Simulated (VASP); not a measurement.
Here is a VASP 6.6.1 calculation.

INCAR

```
PREC = Accurate
ENCUT = 600
EDIFF = 1E-6
ISMEAR = 0
SIGMA = 0.02
LREAL = F
LASPH = T
NELM = 100
ALGO = Fast
ISIF = 3
LWAVE = F
LCHARG = F
GGA = PE
IBRION = 2
NSW = 100
EDIFFG = -0.01
```

KPOINTS

```
Automatic mesh
0
Gamma
  6 6 4
```

File POSCAR:

```
SiO2
1.0
    4.9165578074      0.0000000000      0.0000000000
   -2.4582789037      4.2578639604      0.0000000000
    0.0000000000      0.0000000000      5.4316252501
Si O
3 6
Direct
    0.0000000000      0.4687982300      0.3333333300
    0.5312017700      0.5312017700      0.0000000000
    0.4687982300      0.0000000000      0.6666666700
    0.1445383600      0.7314397900      0.5478196000
    0.5869014300      0.8554616400      0.8811529300
    0.2685602100      0.4130985700      0.2144862700
    0.4130985700      0.2685602100      0.7855137300
    0.8554616400      0.5869014300      0.1188470700
    0.7314397900      0.1445383600      0.4521804000
```

Potentials or basis: VASP PAW PBE potentials, release 64 (Si, O).

Command:

```console
$ cat potpaw_PBE.64/Si/POTCAR potpaw_PBE.64/O/POTCAR > POTCAR
$ mpirun -np 1 vasp_std > vasp.out
```

Q: Predict the relaxed volume.

A: 13.38 Å³/atom.

Q: Estimate the relaxed cell.

A: a = 5.023 Å, b = 5.023 Å, c = 5.509 Å, α = 90.00°, β = 90.00°, γ = 120.00°.

Q: What does it give for the space group after relaxing (to 0.05 Å)?

A: P3_221 (No. 154).

Forces on the atoms (eV/Å):
```
Si   0.000  0.000  0.000
Si   0.000  0.000  0.000
Si   0.001  0.000  0.000
O    0.004  0.002  0.004
O    0.000 -0.004  0.004
O   -0.003  0.002  0.004
O    0.004 -0.002 -0.004
O   -0.003 -0.002 -0.004
O    0.000  0.004 -0.004
```

The PBE cell relaxation behind this (9 atoms in its input) took 9 min (wall time) on one MPI rank of Intel Xeon 6975P-C (Granite Rapids). The host was shared with other jobs.
